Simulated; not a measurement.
Here is a calculation.

Contents of input.yaml:

```yaml
crystal:
  lattice:
    - [4.09707926, 0.0, 0.0]
    - [0.0, 4.09707926, 0.0]
    - [0.0, 0.0, 8.78583658]
  atoms:
    - { symbol: Te, position: [0.0, 0.5, 0.38058654] }
    - { symbol: Te, position: [0.5, 0.0, 0.61941346] }
    - { symbol: Sn, position: [0.5, 0.5, 0.0] }
    - { symbol: Sn, position: [0.0, 0.0, 0.0] }
    - { symbol: Zr, position: [0.0, 0.5, 0.73643463] }
    - { symbol: Zr, position: [0.5, 0.0, 0.26356537] }
hamiltonian:
  xc: pbesol
  pseudopotentials: { kind: paw }
kpoints:
  mp_grid: { grid: [7, 7, 3] }
scf:
  occupations: { method: fermi_dirac, width: 0.05 }
output:
  forces: true
  stress: true
  eigenvalues: true
relax:
  f_tol: 0.01
  max_steps: 40
  cell: { stress_tol: 0.05 }
```

Potentials or basis: built-in PAW.

The run is started by

```bash
$ dft run input.yaml --threads 2 --pin off --max-ram 5632MiB --backend cpu --events-out ev --progress --plain --runs-dir out
```

(1) What does it give for the relaxed cell?

(2) Estimate the relaxed volume.

(3) Predict the band gap on the k mesh.

(4) Estimate the space group after relaxing (to 0.05 Å).

Answers

(1) a = 4.044 Å, b = 4.044 Å, c = 8.681 Å, α = 90.00°, β = 90.00°, γ = 90.00°.

(2) 23.66 Å³/atom.

(3) 0.09 eV, indirect (least direct gap 0.37 eV).

(4) P4/nmm (No. 129).

Caveat: odd divisions of the mesh miss points on the zone boundary, where band edges often lie, so the gap on the mesh can be too wide; the plane-wave basis is chosen anew once the cell has moved, so the energies of steps on either side of that aren't comparable; spin-orbit coupling is left out, which moves the levels of the heavy elements; the PAW data sets come from PBE, with cores solved anew for the run's functional, which leaves a small shift of forces and pressure.
